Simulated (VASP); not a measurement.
**K2Se under changes of volume**

One of the cells (38.444 Å³/atom); the others are scaled copies at fixed shape and fractional positions:

```xyz
3
Lattice="0.0000 3.8634 3.8634 3.8634 0.0000 3.8634 3.8634 3.8634 0.0000" Properties=species:S:1:pos:R:3 pbc="T T T"
Se    0.0000    0.0000    0.0000
K     5.7951    5.7951    5.7951
K     1.9317    1.9317    1.9317
```

| Item | Value |
| --- | --- |
| Program | VASP 6.6.1 |
| Functional | PBEsol |
| Potentials or basis | VASP PAW PBE potentials, release 64 (Se, K_sv) |
| Cutoff | 520 eV |
| k mesh | 6 × 6 × 6 |
| Occupations | fermi-dirac, width 0.05 eV |
| Spin | no spin polarisation |

```tsv
volume (Å³/atom)	energy over the lowest point (meV/atom)	pressure (GPa)	gap on the mesh (eV)
35.428	?	?	?
36.182	0.76	0.3	2.14
36.936	0.00	0.0	2.10
38.444	3.29	-0.7	2.02
39.197	7.01	-0.9	1.98
39.951	11.91	-1.2	1.94
```

**Question.** What does the run at 35.428 Å³/atom give?

**Answer.** Energy over the lowest point 3.39 meV/atom; pressure 0.8 GPa; gap on the mesh 2.18 eV.

Worked out: A Birch-Murnaghan fit of order 3 (a polynomial in V^(-2/3)) to the other rows has its minimum at 36.89 Å³/atom with B0 = V·E''(V) = 17.4 GPa and B' = 4.5. It gives 3.39 meV/atom at 35.428 Å³/atom, against the run's 3.39, and -dE/dV = 0.8 GPa, against 0.8. A straight line through the other rows of the gap, of slope -2.02 eV per unit of ln V, extrapolates to 2.18 eV, against the run's 2.18.

Energies are extrapolated to zero smearing.

Caveats: the PAW data sets were made with another functional, which shifts forces and pressure a little.

A mesh can miss the band edges. Spin-orbit coupling on Se is left out.

Time and hardware: 6 timed runs behind this (PBEsol equation of state; inputs of 3 atoms) took 37 to 52 s of wall time each (median 44 s), on one MPI rank of AMD EPYC 7R13 (Zen 3). Launch command: `mpirun -np 1 vasp_std > vasp.out`. The hosts were shared, so the times are rough.
